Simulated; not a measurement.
ScGe:

```
Ge Sc
1.0
     2.00485   -5.05084    0.00000
     2.00485    5.05084    0.00000
     0.00000    0.00000    3.77495
Ge Sc
2 2
Direct
  0.41049 0.58951 0.75000
  0.58951 0.41049 0.25000
  0.13699 0.86301 0.75000
  0.86301 0.13699 0.25000
```

The cell comes from a database or a generator and needn't be the stable form of this composition.

- Program: an electronic-structure code
- Task: relaxation of cell and atoms
- Functional: LDA
- Potentials or basis: built-in PAW
- Cutoff: 420 eV (not typed: the program's choice for these potentials)
- k mesh: 5 × 5 × 5
- Occupations: fermi-dirac, width 0.05 eV
- Spin: no spin polarisation

At the start: volume 19.11 Å³/atom.

**Question.** How do energy, volume and symmetry change on relaxing?

**Answer.** It ends after 6 steps and the volume is 17.99 Å³/atom (-5.9 %); space group Cmcm (No. 63, to 0.05 Å).

Step by step:
```
step  energy change (eV)  largest force (eV/Å)  volume (Å³)
   1              0.0000                0.1167        76.45
   2             -0.0846                0.1094        72.29
   3             -0.0857                0.0747        72.00
   4             -0.0870                0.0120        71.93
   5             -0.0871                0.0022        71.94
   6             -0.0865                0.0021        71.94
```

Final structure:
```
Ge Sc
1.0
     1.95954   -4.93938    0.00000
     1.95954    4.93938    0.00000
     0.00000    0.00000    3.71638
Ge Sc
2 2
Cartesian
  1.9595 0.8878 2.7873
  1.9595 -0.8878 0.9291
  1.9595 3.5951 2.7873
  1.9595 -3.5951 0.9291
```

Caveat: the plane-wave basis is chosen anew once the cell has moved, so the energies of steps on either side of that aren't comparable; the PAW data sets come from PBE, with cores solved anew for the run's functional, which leaves a small shift of forces and pressure.

The LDA cell relaxation behind this (4 atoms in its input) took 13 s of wall time on 2 threads of Arm Neoverse V2, with a peak memory of 0.39 GiB. Command: `dft run input.yaml --threads 2 --pin off --max-ram 5632MiB --backend cpu --events-out ev --progress --plain --runs-dir out`. The host was shared, so the time is rough. The program was a development build.
